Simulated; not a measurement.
Al on a Ga site in GaP, calculated

Computed with a plane-wave PAW code (scalar-relativistic, PAW set soft_2): PBE, no spin polarisation, 420 eV cutoff, k-mesh 2×2×2.

The relaxed host crystal (Kohn–Sham gap 1.58 eV):

```xyz
2
Lattice="0.0000 2.7526 2.7526 2.7526 0.0000 2.7526 2.7526 2.7526 0.0000" Properties=species:S:1:pos:R:3 pbc="T T T"
Ga    0.0000    0.0000    0.0000
P     1.3763    1.3763    1.3763
```

Supercell of 54 atoms, rows of the matrix [[0,0,-3],[0,-3,0],[-3,0,0]] times the cell vectors; Al on a Ga site at (0.000, 0.000, 0.000) in fractions of the cell above. Atoms are relaxed at the host's cell.

Question: How does the lattice relax around the defect, and where do the electrons go?

Answer: Distances from the Al atom (Å), by shell of the perfect crystal:

```
shell  perfect crystal  relaxed, charge 0
  4 P             2.38               2.38
12 Ga             3.89               3.89
 12 P             4.56               4.56
```

| charge | gap of the cell on the mesh (eV) | carriers |
| --- | --- | --- |
| 0 | 1.61 | none in the bands |

On this mesh the host's own supercell has a gap of 1.58 eV.

Formation energy of the neutral defect: -0.40 eV, taking atoms from and to the elements' standard states (no corrections for gases), so it belongs to those chemical potentials alone.

A negative value doesn't mean that the atoms enter by themselves: with the elements as reservoirs, compounds of them would form first.

Caveats: semilocal functionals make gaps too small, which shifts levels too; small supercell, so energies and levels can be off by tenths of an eV; the atoms kept the symmetry of the start, so a distorted state could lie lower.

Timing: 4 of the runs behind this (inputs of 2 to 54 atoms) took 0.99 to 27 s of wall time each, on 8 threads of Arm Neoverse V1. Of these: PBE cell relaxation (2 atoms), 1.6 s; PBE single point (54 atoms), 14 s; PBE relaxation (54 atoms), 27 s. Launch command: `dft run input.yaml --threads 8 --pin off --max-ram 16384MiB --backend cpu --events-out ev --progress --plain --runs-dir out`. This isn't a like-for-like benchmark. The machines were shared with other jobs. The program was a development build.
